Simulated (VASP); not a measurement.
CuCl2, 3 atoms in the cell. The structure is tetragonal, space group I4/mmm (No. 139). Conventional cell: a = 4.510 Å, b = 4.510 Å, c = 13.720 Å, α = 90.00°, β = 90.00°, γ = 90.00°. Cu (site symmetry 4/mmm) is surrounded by 4 Cl at 2.25 Å. Cl (site symmetry mmm) has 2 Cu at 2.25 Å as nearest neighbours. Measurements of this composition are mostly on another form, of space group No. 12.

| Item | Value |
| --- | --- |
| Program | VASP 6.6.1 |
| Task | density of states |
| Functional | PBE |
| Potentials or basis | VASP PAW PBE potentials, release 64 (Cu, Cl) |
| Cutoff | 520 eV |
| k mesh | 8 × 8 × 8 |
| Occupations | gaussian, width 0.02 eV |
| Spin | no spin polarisation |
| k mesh for the DOS | 12 × 12 × 12 |
| Occupations for the DOS | tetrahedron |
| Further INCAR settings | ALGO = Normal; EDIFF = 1e-06 |

Potentials or basis: VASP PAW PBE potentials, release 64 (Cu, Cl).

Launch:

```bash
$ cat potpaw_PBE.64/Cu/POTCAR potpaw_PBE.64/Cl/POTCAR > POTCAR
$ cp INCAR.step1 INCAR
$ cp KPOINTS.step1 KPOINTS
$ mpirun -np 1 vasp_std > vasp.out
$ cp INCAR.step2 INCAR
$ cp KPOINTS.step2 KPOINTS
$ mpirun -np 1 vasp_std > vasp.out
```

Hardware: 1 thread of Intel(R) Xeon(R) Platinum 8259CL CPU @ 2.50GHz (Skylake/Cascade Lake), on a shared host.

Task: Estimate the wall time of this run.

Result: It took 11 min on 1 thread of Intel(R) Xeon(R) Platinum 8259CL CPU @ 2.50GHz (Skylake/Cascade Lake), on a shared host, peak memory 0.65 GiB. Counts: scf iterations 8, k points 163.
